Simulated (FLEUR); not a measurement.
# Ge (Fd-3m) in FLEUR: settings compared, part 2 of 2

FLEUR MaX-R8.1 (later development tree). Earlier steps stand in the parts before.

## Step 3: Band structure, BLYP

Input file inp.xml:

```xml
<?xml version="1.0" encoding="UTF-8" standalone="no"?>
<fleurInput fleurInputVersion="0.39">
   <comment>
      Ge                                                                                                  
   </comment>
   <calculationSetup>
      <cutoffs Kmax="4.58" Gmax="14.2" GmaxXC="14.2" numbands="0"/>
      <scfLoop itmax="60" minDistance="0.00001" maxIterBroyd="15" imix="Anderson" alpha="0.05" precondParam="0.0" spinf="2.0" sdNocoIR="T"/>
      <coreElectrons ctail="T" frcor="F" kcrel="0" coretail_lmax="0"/>
      <xcFunctional name="LibXC" relativisticCorrections="F">
         <LibXCName exchange="gga_x_b88" correlation="gga_c_lyp"/>
      </xcFunctional>
      <magnetism jspins="1"/>
      <soc l_soc="F" theta="0.0" phi="0.0" spav="F"/>
      <expertModes spex="0" secvar="F"/>
      <geometryOptimization l_f="F" forcealpha="1.0" forcemix="BFGS" epsdisp="0.00001" epsforce="0.00001"/>
      <ldaU l_linMix="F" mixParam="0.05" spinf="1.0"/>
   </calculationSetup>
   <cell>
      <bzIntegration valenceElectrons="44.0" mode="hist" fermiSmearingEnergy="0.00183747">
         <kPointListSelection listName="default-1"/>
         <!-- k-points included here -->
         <xi:include xmlns:xi="http://www.w3.org/2001/XInclude" href="kpts.xml"> </xi:include>
      </bzIntegration>
      <!-- symmetry operations included here -->
      <xi:include xmlns:xi="http://www.w3.org/2001/XInclude" href="sym.xml"> </xi:include>
      <bulkLattice scale="1.0">
         <bravaisMatrix>
            <row-1>    0.0000000000000000     5.3458651311421859     5.3458651311421859</row-1>
            <row-2>    5.3458651311421859     0.0000000000000000     5.3458651311421859</row-2>
            <row-3>    5.3458651311421859     5.3458651311421859     0.0000000000000000</row-3>
         </bravaisMatrix>
      </bulkLattice>
   </cell>
   <atomSpecies>
      <species name="Germanium (Ge)" element="Ge" atomicNumber="32">
         <mtSphere radius="2.14" gridPoints="707" logIncrement="0.017"/>
         <atomicCutoffs lmax="9" lnonsphr="7"/>
         <electronConfig flipSpins="F">
            <coreConfig>(1s1/2) (2s1/2) (2p1/2) (2p3/2)</coreConfig>
            <valenceConfig>(3s1/2) (3p1/2) (3p3/2) (4s1/2) (3d3/2) (3d5/2) (4p1/2) (4p3/2)</valenceConfig>
            <stateOccupation state="(4p1/2)" spinUp="0.333333" spinDown="0.333333"/>
            <stateOccupation state="(4p3/2)" spinUp="0.666667" spinDown="0.666667"/>
         </electronConfig>
         <energyParameters s="4" p="4" d="3" f="4"/>
         <lo type="SCLO" l="0" n="3" eDeriv="0"/>
         <lo type="SCLO" l="1" n="3" eDeriv="0"/>
         <lo type="SCLO" l="1" n="3" eDeriv="1"/>
         <lo type="HELO" l="2" n="4" eDeriv="0"/>
         <lo type="HELO" l="2" n="4" eDeriv="1"/>
         <lo type="SCLO" l="3" n="4" eDeriv="2"/>
      </species>
   </atomSpecies>
   <atomGroups>
      <atomGroup species="Germanium (Ge)">
         <relPos label="                   1">-3.000/8.000 -3.000/8.000 -3.000/8.000</relPos>
         <relPos label="                   2">3.000/8.000 3.000/8.000 3.000/8.000</relPos>
         <force calculate="T" relaxXYZ="TTT"/>
      </atomGroup>
   </atomGroups>
   <output dos="F" band="F" slice="F">
      <checks vchk="F" cdinf="F"/>
      <bandDOS minEnergy="-.5*Htr" maxEnergy="0.5*Htr" sigma="0.015" storeEVData="T"/>
      <vacuumDOS vacdos="F" integ="F" star="F" nstars="0" locx1="0.0" locy1="0.0" locx2="0.0" locy2="0.0" nstm="0" tworkf="0.0"/>
      <unfoldingBand unfoldBand="F" supercellX="1" supercellY="1" supercellZ="1"/>
      <plotting iplot="0" polar="F">
         <plot TwoD="T" vec1="  1.0  0.0  0.0" vec2="  0.0  1.0  0.0" vec3="  0.0  0.0  1.0" zero="  0.0  0.0  0.0" file="plot"/>
      </plotting>
      <chargeDensitySlicing numkpt="0" minEigenval="0.0" maxEigenval="0.0" nnne="0" pallst="F"/>
      <specialOutput eonly="F"/>
      <moessbauerParams electricFieldGradient="T" isomerShift="T" coreHyperfine="T" valenceHyperfine="T"/>
      <magneticCircularDichroism mcd="F" energyLo="-10.0" energyUp="0.0"/>
   </output>
  <!-- We include the file relax.xml here to enable relaxations (see documentation) -->
  <xi:include xmlns:xi="http://www.w3.org/2001/XInclude" href="relax.xml"> <xi:fallback/> </xi:include>
</fleurInput>
```

Input file crystal.txt:

```
Ge
&input cartesian=F /
0.0000000000  2.8289100000  2.8289100000
2.8289100000  0.0000000000  2.8289100000
2.8289100000  2.8289100000  0.0000000000
1.8897261246
1.0 1.0 1.0

2
32 0.7500000000  0.7500000000  0.7500000000
32 0.5000000000  0.5000000000  0.5000000000

&kpt div1=8 div2=8 div3=8 gamma=T /
```

Input file inp.xml (bands):

```
<?xml version="1.0" encoding="UTF-8" standalone="no"?>
<fleurInput fleurInputVersion="0.39">
   <comment>
      Ge                                                                                                  
   </comment>
   <calculationSetup>
      <cutoffs Kmax="4.58" Gmax="14.2" GmaxXC="14.2" numbands="0"/>
      <scfLoop itmax="60" minDistance="0.00001" maxIterBroyd="15" imix="Anderson" alpha="0.05" precondParam="0.0" spinf="2.0" sdNocoIR="T"/>
      <coreElectrons ctail="T" frcor="F" kcrel="0" coretail_lmax="0"/>
      <xcFunctional name="LibXC" relativisticCorrections="F">
         <LibXCName exchange="gga_x_b88" correlation="gga_c_lyp"/>
      </xcFunctional>
      <magnetism jspins="1"/>
      <soc l_soc="F" theta="0.0" phi="0.0" spav="F"/>
      <expertModes spex="0" secvar="F"/>
      <geometryOptimization l_f="F" forcealpha="1.0" forcemix="BFGS" epsdisp="0.00001" epsforce="0.00001"/>
      <ldaU l_linMix="F" mixParam="0.05" spinf="1.0"/>
   </calculationSetup>
   <cell>
      <bzIntegration valenceElectrons="44.0" mode="hist" fermiSmearingEnergy="0.00183747">
         <kPointListSelection listName="path-1"/>
         <!-- k-points included here -->
         <xi:include xmlns:xi="http://www.w3.org/2001/XInclude" href="kpts.xml"> </xi:include>
      </bzIntegration>
      <!-- symmetry operations included here -->
      <xi:include xmlns:xi="http://www.w3.org/2001/XInclude" href="sym.xml"> </xi:include>
      <bulkLattice scale="1.0">
         <bravaisMatrix>
            <row-1>    0.0000000000000000     5.3458651311421859     5.3458651311421859</row-1>
            <row-2>    5.3458651311421859     0.0000000000000000     5.3458651311421859</row-2>
            <row-3>    5.3458651311421859     5.3458651311421859     0.0000000000000000</row-3>
         </bravaisMatrix>
      </bulkLattice>
   </cell>
   <atomSpecies>
      <species name="Germanium (Ge)" element="Ge" atomicNumber="32">
         <mtSphere radius="2.14" gridPoints="707" logIncrement="0.017"/>
         <atomicCutoffs lmax="9" lnonsphr="7"/>
         <electronConfig flipSpins="F">
            <coreConfig>(1s1/2) (2s1/2) (2p1/2) (2p3/2)</coreConfig>
            <valenceConfig>(3s1/2) (3p1/2) (3p3/2) (4s1/2) (3d3/2) (3d5/2) (4p1/2) (4p3/2)</valenceConfig>
            <stateOccupation state="(4p1/2)" spinUp="0.333333" spinDown="0.333333"/>
            <stateOccupation state="(4p3/2)" spinUp="0.666667" spinDown="0.666667"/>
         </electronConfig>
         <energyParameters s="4" p="4" d="3" f="4"/>
         <lo type="SCLO" l="0" n="3" eDeriv="0"/>
         <lo type="SCLO" l="1" n="3" eDeriv="0"/>
         <lo type="SCLO" l="1" n="3" eDeriv="1"/>
         <lo type="HELO" l="2" n="4" eDeriv="0"/>
         <lo type="HELO" l="2" n="4" eDeriv="1"/>
         <lo type="SCLO" l="3" n="4" eDeriv="2"/>
      </species>
   </atomSpecies>
   <atomGroups>
      <atomGroup species="Germanium (Ge)">
         <relPos label="                   1">-3.000/8.000 -3.000/8.000 -3.000/8.000</relPos>
         <relPos label="                   2">3.000/8.000 3.000/8.000 3.000/8.000</relPos>
         <force calculate="T" relaxXYZ="TTT"/>
      </atomGroup>
   </atomGroups>
   <output dos="F" band="T" slice="F">
      <checks vchk="F" cdinf="F"/>
      <bandDOS minEnergy="-.5*Htr" maxEnergy="0.5*Htr" sigma="0.015" storeEVData="T"/>
      <vacuumDOS vacdos="F" integ="F" star="F" nstars="0" locx1="0.0" locy1="0.0" locx2="0.0" locy2="0.0" nstm="0" tworkf="0.0"/>
      <unfoldingBand unfoldBand="F" supercellX="1" supercellY="1" supercellZ="1"/>
      <plotting iplot="0" polar="F">
         <plot TwoD="T" vec1="  1.0  0.0  0.0" vec2="  0.0  1.0  0.0" vec3="  0.0  0.0  1.0" zero="  0.0  0.0  0.0" file="plot"/>
      </plotting>
      <chargeDensitySlicing numkpt="0" minEigenval="0.0" maxEigenval="0.0" nnne="0" pallst="F"/>
      <specialOutput eonly="F"/>
      <moessbauerParams electricFieldGradient="T" isomerShift="T" coreHyperfine="T" valenceHyperfine="T"/>
      <magneticCircularDichroism mcd="F" energyLo="-10.0" energyUp="0.0"/>
   </output>
  <!-- We include the file relax.xml here to enable relaxations (see documentation) -->
  <xi:include xmlns:xi="http://www.w3.org/2001/XInclude" href="relax.xml"> <xi:fallback/> </xi:include>
</fleurInput>
```

Potentials or basis: all-electron, FLAPW.

The run is started by

```console
> inpgen -f crystal.txt -profile fastHighL
> # inp.xml edited to the form shown
> fleur_MPI
> fleur_MPI   # second run, on inp.xml (bands)
```

It took 46 s on 1 thread of Arm Neoverse V1, shared host; peak memory 0.06 GiB.

The run converged. Its results:

```yaml
Free_energy: -114258.3663 eV
Band_gap_along_the_path: none (metal or under the smearing width)
Valence_electrons_inside_the_program's_atomic_spheres: Ge 19.97 (radii Ge 2.14 bohr)
```

Levels at the corners of the path, in eV from the Fermi level:
```csv
point,band 18,band 19,band 20,band 21,band 22,band 23,band 24,band 25,band 26,band 27
Γ,-24.65,-12.81,-0.22,-0.02,-0.02,-0.02,2.56,2.56,2.56,6.69
X,-24.60,-8.96,-8.96,-3.05,-3.05,0.87,0.87,9.40,9.40,11.63
W,-24.59,-8.87,-8.87,-3.84,-3.84,4.29,4.29,4.85,4.85,11.01
K,-24.59,-9.43,-8.37,-4.26,-2.62,1.25,4.13,7.18,7.34,8.27
Γ,-24.65,-12.81,-0.22,-0.02,-0.02,-0.02,2.56,2.56,2.56,6.69
L,-24.62,-10.75,-7.61,-1.41,-1.41,0.13,3.80,3.80,7.38,10.72
U,-24.59,-9.43,-8.37,-4.26,-2.62,1.25,4.13,7.18,7.34,8.27
W,-24.59,-8.87,-8.87,-3.84,-3.84,4.29,4.29,4.85,4.85,11.01
L,-24.62,-10.75,-7.61,-1.41,-1.41,0.13,3.80,3.80,7.38,10.72
K,-24.59,-9.43,-8.37,-4.26,-2.62,1.25,4.13,7.18,7.34,8.27
U,-24.59,-9.43,-8.37,-4.26,-2.62,1.25,4.13,7.18,7.34,8.27
X,-24.60,-8.96,-8.96,-3.05,-3.05,0.87,0.87,9.40,9.40,11.63
```

Core levels (eV from the Fermi level):
```csv
atom,levels
1 Ge,"1s1/2 -10956.5, 2s1/2 -1367.1, 2p1/2 -1215.8, 2p3/2 -1183.9"
2 Ge,"1s1/2 -10956.5, 2s1/2 -1367.1, 2p1/2 -1215.8, 2p3/2 -1183.9"
```

Caveat: this crystal is a semiconductor, whose small gap the functional closes, so the metal is an error of the method.

## Step 4: Equation of state, BLYP, 21.28 Å³/atom (volume scaled by 0.94)

Edit inp.xml of step 3 so:

```diff
@@ -6,3 +6,3 @@
    <calculationSetup>
-      <cutoffs Kmax="4.58" Gmax="14.2" GmaxXC="14.2" numbands="0"/>
+      <cutoffs Kmax="4.71" Gmax="14.6" GmaxXC="14.6" numbands="0"/>
       <scfLoop itmax="60" minDistance="0.00001" maxIterBroyd="15" imix="Anderson" alpha="0.05" precondParam="0.0" spinf="2.0" sdNocoIR="T"/>
@@ -26,3 +26,3 @@
       <xi:include xmlns:xi="http://www.w3.org/2001/XInclude" href="sym.xml"> </xi:include>
-      <bulkLattice scale="1.0">
+      <bulkLattice scale="0.9795861087">
          <bravaisMatrix>
@@ -36,3 +36,3 @@
       <species name="Germanium (Ge)" element="Ge" atomicNumber="32">
-         <mtSphere radius="2.14" gridPoints="707" logIncrement="0.017"/>
+         <mtSphere radius="2.08" gridPoints="707" logIncrement="0.017"/>
          <atomicCutoffs lmax="9" lnonsphr="7"/>
```

The run is started by

```console
> inpgen -f crystal.txt -profile fastHighL
> # inp.xml edited to the form shown
> fleur_MPI
```

It took 42 s on 1 thread of Arm Neoverse V1, shared host; peak memory 0.08 GiB.

Results (log left out):

```yaml
Free_energy: -114258.1984 eV
Band_gap_on_the_k_mesh: 0.35 eV, indirect (least direct gap 0.37 eV)
Valence_electrons_inside_the_program's_atomic_spheres: Ge 19.86 (radii Ge 2.08 bohr)
```

## Step 5: Equation of state, BLYP, 21.73 Å³/atom (volume scaled by 0.96)

Edit inp.xml of step 4 so:

```diff
@@ -26,3 +26,3 @@
       <xi:include xmlns:xi="http://www.w3.org/2001/XInclude" href="sym.xml"> </xi:include>
-      <bulkLattice scale="0.9795861087">
+      <bulkLattice scale="0.9864848297">
          <bravaisMatrix>
```

The run is started by

```console
> inpgen -f crystal.txt -profile fastHighL
> # inp.xml edited to the form shown
> fleur_MPI
```

Wall time 40 s (1 thread of Arm Neoverse V1, shared host); peak memory 0.09 GiB.

The run converged. Its results:

```
Free energy                                           : -114258.2643 eV
Band gap on the k mesh                                : 0.17 eV, direct
Valence electrons inside the program's atomic spheres : Ge 19.84 (radii Ge 2.08 bohr)
```

## Step 6: Equation of state, BLYP, 22.64 Å³/atom

Edit inp.xml of step 5 so:

```diff
@@ -26,3 +26,3 @@
       <xi:include xmlns:xi="http://www.w3.org/2001/XInclude" href="sym.xml"> </xi:include>
-      <bulkLattice scale="0.9864848297">
+      <bulkLattice scale="1.0000000000">
          <bravaisMatrix>
```

Potentials or basis: all-electron, FLAPW.

The run is started by

```console
> inpgen -f crystal.txt -profile fastHighL
> # inp.xml edited to the form shown
> fleur_MPI
```

Wall time 46 s (1 thread of Arm Neoverse V1, shared host); peak memory 0.09 GiB.

It converged, with:

* Free energy: -114258.3642 eV
* Band gap on the k mesh: none (metal or under the smearing width)
* Valence electrons inside the program's atomic spheres: Ge 19.81 (radii Ge 2.08 bohr)

## Step 7: Equation of state, BLYP, 23.54 Å³/atom (volume scaled by 1.04)

Edit inp.xml of step 6 so:

```diff
@@ -26,3 +26,3 @@
       <xi:include xmlns:xi="http://www.w3.org/2001/XInclude" href="sym.xml"> </xi:include>
-      <bulkLattice scale="1.0000000000">
+      <bulkLattice scale="1.0131594038">
          <bravaisMatrix>
```

The run is started by

```console
> inpgen -f crystal.txt -profile fastHighL
> # inp.xml edited to the form shown
> fleur_MPI
```

It took 49 s on 1 thread of Arm Neoverse V1, shared host; peak memory 0.09 GiB.

It converged, with:

| Property | Result |
| --- | --- |
| Free energy | -114258.4263 eV |
| Band gap on the k mesh | none (metal or under the smearing width) |
| Valence electrons inside the program's atomic spheres | Ge 19.78 (radii Ge 2.08 bohr) |

## Step 8: Equation of state, BLYP, 24.00 Å³/atom (volume scaled by 1.06)

Edit inp.xml of step 7 so:

```diff
@@ -26,3 +26,3 @@
       <xi:include xmlns:xi="http://www.w3.org/2001/XInclude" href="sym.xml"> </xi:include>
-      <bulkLattice scale="1.0131594038">
+      <bulkLattice scale="1.0196128224">
          <bravaisMatrix>
```

The run is started by

```console
> inpgen -f crystal.txt -profile fastHighL
> # inp.xml edited to the form shown
> fleur_MPI
```

Run time: 51 s. Hardware: 1 thread of Arm Neoverse V1, shared host; peak memory 0.09 GiB.

The run converged. Its results:

| Property | Result |
| --- | --- |
| Free energy | -114258.4462 eV |
| Band gap on the k mesh | none (metal or under the smearing width) |
| Valence electrons inside the program's atomic spheres | Ge 19.77 (radii Ge 2.08 bohr) |

## Step 9: Equation of state, BLYP

Potentials or basis: all-electron, FLAPW.

This step only gathers the single runs of the series.

Results:

```yaml
Equilibrium_volume: "25.22 Å³/atom (rough: see the caveat)"
Bulk_modulus: 51 GPa (rough)
```

Energy against volume, from the lowest point:
```
volume (Å³/atom)  energy (meV/atom)
          21.281             123.91
          21.733              90.96
          22.639              41.04
          23.545               9.95
          23.997               0.00
```

Caveat: the minimum lies near or beyond the end of the volumes run.

## Step 10: Against experiment

Step 2. Against the measured gap of Ge, 0.666 eV (indirect; 293 K; “Electronic and optical properties of SixGe1-x-ySny alloys lattice-matched to Ge”, 2021, arxiv:2109.02782), the calculated 0.00 eV is off by -0.67 eV. 3 values of this kind are on record (0.666 to 0.807 eV); this one was drawn at random among those near their median. Spin-orbit coupling on Ge is left out. The value is that of PBE, without temperature or zero-point motion. Semilocal functionals fall short of measured gaps as a rule.

Step 3. A measured gap of Ge is 0.666 eV (indirect; 293 K; “Electronic and optical properties of SixGe1-x-ySny alloys lattice-matched to Ge”, 2021, arxiv:2109.02782); the calculated 0.00 eV misses it by -0.67 eV. 3 values of this kind are on record (0.666 to 0.807 eV); this one was drawn at random among those near their median. Spin-orbit coupling on Ge is left out. The value is that of BLYP, without temperature or zero-point motion. Semilocal functionals fall short of measured gaps as a rule.
